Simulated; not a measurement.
# YTl: enthalpy against pressure

YTl, Pm-3m, a = 3.803 Å. The structure is a COD entry; whether it is the stable form wasn't checked. The program: PBE, PAW, 420 eV, Γ-centred 12×12×12 mesh on 2 atoms, Gaussian smearing 0.10 eV; no spin polarisation. Cell and atoms are relaxed at each pressure, and no other structure is tried, so the rows at high pressure may lie past a change of phase. y is the enthalpy over the state at zero pressure; there V0 = 27.492 Å³/atom. The pressures are the targets, met within 0.06 GPa.

| P (GPa) | y (eV/atom) |
| --- | --- |
| -2.0 | -0.3498 |
| 0.0 | 0.0000 |
| 2.0 | 0.3372 |
| 5.0 | 0.8237 |
| 10.0 | ? |
| 20.0 | 3.0286 |
| 40.0 | 5.6187 |

**Question.** Fit y = c1 P + c2 P² + c3 P³ to the other rows, say what c1 and c2 mean, and predict the missing value.

**Answer.** Least squares on the rows shown. y = 0.17087 P − 0.0011855 P² + 1.0637×10⁻⁵ P³. Since dH/dP = V, c1 is V0: 0.17087 eV/GPa × 160.2 = 27.373 Å³ against 27.492; c2 = −V0/(2B0) gives B0 = 72 GPa, where a Birch–Murnaghan fit to the volumes of the same runs (not shown) gives 54 GPa: a cubic over this range folds the higher terms into c2. Above P = −c2/(3 c3) = 37 GPa the cubic's slope, the volume, would rise with pressure, so the form fails there. At P = 10.0 the fit asked for gives 1.6008 eV/atom. The run gave 1.5940 eV/atom, so the fit is 0.0068 eV/atom too high, 0.11 % of the span of the series, against an rms of 0.0018 eV/atom on the fitted rows. With a term in P⁴ added, a fit to the same known rows predicts 1.5925 eV/atom, so most of the miss is curvature that the known rows already hold.

Spin–orbit coupling is left out, which can shift energies with elements as heavy as these.

Time and hardware: 7 of the runs behind this (inputs of 2 atoms) took 10 to 23 s of wall time each (median 13 s), on one thread of Arm Neoverse V1 (where recorded). Of these: PBE cell relaxation, 23 s. Launch command of the longest: `dft run input.yaml --threads 1 --pin off --max-ram 2560MiB --backend cpu --events-out ev --progress --plain --runs-dir out`. Some hosts were shared, and the program was a development build.
